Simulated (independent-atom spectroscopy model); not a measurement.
## Data sheet for SrBiClO₂ from an independent-atom model

Density 5.778 g/cm³ (from a DFT-relaxed cell); formula mass 364 g/mol; mass fractions Sr 24.1 %, Bi 57.4 %, Cl 9.7 %, O 8.8 %.

**Microprobe k-ratios.** Simulated microprobe data: single-scattering Monte Carlo (8000 tracks, Dirac elastic cross sections, Joy-Luo stopping), k-ratios against notional pure-element standards, absorption on the way out, no fluorescence or Coster-Kronig feeding. H to Be give no line. Absorption of lines under 1 keV comes from tables that are poor there, so their k-ratios are uncertain by tens of per cent; lines near an edge of the matrix are ill-defined too.

Beam 20 keV at normal incidence, take-off angle 52.5°.

```
 line  mass share (%)  k-ratio  k / mass fraction  escaping fraction  mean depth (nm)
Sr Lα            24.1    0.212               0.88               0.65              500
Bi Mα            57.4    0.467               0.81               0.68              490
Cl Kα             9.7   0.0744               0.76               0.61              490
 O Kα             8.8   0.0241               0.27               0.12              540
```

**Electron backscattering and penetration.** Monte Carlo simulation with 6000 electron tracks, free-atom Dirac elastic cross sections and the Joy-Luo stopping power; no straggling, secondaries or channelling.

Beam tilt 45° from the normal.

```tsv
beam (keV)	backscatter coefficient	mean exit energy / beam energy	depth holding 99 % of tracks (nm)	median deposition depth (nm)	radius holding 90 % of exits (nm)
2	0.43	0.71	51	13	28
7	0.47	0.76	310	80	170
20	0.50	0.78	1500	430	900
```

Of two timed runs behind this (inputs of 10 atoms), the shorter took 0.81 s of wall time and the longer 0.82 s, on one thread of Intel Xeon at 2.6 GHz (Ice Lake). The hosts were shared with other jobs, which can slow a run.
